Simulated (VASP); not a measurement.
## AlCu3: single point with PBE

AlCu3:

```
Cu Al
1.0
     0.00000    2.88801    2.88801
     2.88801    0.00000    2.88801
     2.88801    2.88801    0.00000
Cu Al
3 1
Cartesian
  4.3320 4.3320 4.3320
  1.4440 1.4440 1.4440
  2.8880 2.8880 2.8880
  0.0000 0.0000 0.0000
```

The cell comes from a database or a generator and needn't be the stable form of this composition.

```json
{"Program": "VASP 6.6.1", "Task": "single point", "Functional": "PBE", "Potentials or basis": "VASP PAW PBE potentials, release 64 (Cu, Al)", "Cutoff": "520 eV", "k mesh": "8 × 8 × 8", "Occupations": "fermi-dirac, width 0.05 eV", "Spin": "no spin polarisation", "Further INCAR settings": "ALGO = Normal; EDIFF = 1e-07; NBANDS = 26"}
```

- Pressure: 6.4 GPa
- Band gap on the k mesh: none (metal or under the smearing width)

Levels at points of the mesh, in eV from the Fermi level:
| k point | band 14 | band 15 | band 16 | band 17 | band 18 | band 19 | band 20 | band 21 | band 22 | band 23 |
| --- | --- | --- | --- | --- | --- | --- | --- | --- | --- | --- |
| (0.00, 0.00, 0.00) | -2.61 | -2.49 | -2.49 | 3.78 | 3.78 | 3.78 | 4.14 | 4.14 | 4.14 | 5.15 |
| (0.50, 0.00, 0.00) | -2.60 | -2.44 | -2.44 | -2.16 | 2.70 | 2.70 | 2.92 | 2.92 | 3.64 | 5.59 |
| (0.50, 0.50, 0.00) | -2.35 | -2.35 | -2.31 | -2.14 | -2.14 | -2.11 | 2.01 | 2.34 | 10.93 | 10.93 |

Run time: 21 s on 1 thread of Intel(R) Xeon(R) 6975P-C (Granite Rapids), on a shared host, peak memory 0.18 GiB.
